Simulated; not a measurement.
## Sr₂SnO₄: rattling a relaxed structure

It was relaxed at this level from a cell as deposited in COD.

Theory: DFT PBE, scalar-relativistic, plane waves, PAW. Plane waves to 420 eV, a k mesh through Γ of 8×8×8 on the computed 7-atom cell and Gaussian smearing (0.02 eV); no spin polarisation.

The cell below (7 atoms, space group I4/mmm (No. 139)) is relaxed within its symmetry.

```
Sr Sn O
1.0
    -2.05725    2.05725    6.33256
     2.05725   -2.05725    6.33256
     2.05725    2.05725   -6.33256
Sr Sn O
2 1 4
Direct
  0.35381 0.35381 0.00000
  0.64619 0.64619 0.00000
  0.00000 0.00000 0.00000
  0.16420 0.16420 0.00000
  0.83580 0.83580 0.00000
  0.00000 0.50000 0.50000
  0.50000 0.00000 0.50000
```

For the test it was strained at random (σ = 1.5 % a component), the atoms were moved at random (σ = 0.15 Å), and all was relaxed again on a coarse 4×4×4 mesh (in the run’s order of axes) with 0.10 eV smearing, with no symmetry imposed.

Question: Is the structure stable against such a distortion?

Answer: It returns, within 1 meV/atom of the unmoved cell on that mesh and with the same symmetry when read at 0.1 Å. So it is stable against the distortions that fit this cell and that this random move excites. Modes that don't fit the cell aren't tested.

Wall times with 7 atoms in the input, where recorded: PBE single point, 3.4 s; PBE cell relaxation (2 runs), 69 s to 2 min each. They ran on one thread of Intel Xeon at 2.7 GHz. Launch command: `dft run input.yaml --threads 1 --pin off --max-ram 2560MiB --backend cpu --events-out ev --progress --plain --runs-dir out`. Each time covers all that its run computed. The hosts were shared, and the program was a development build.
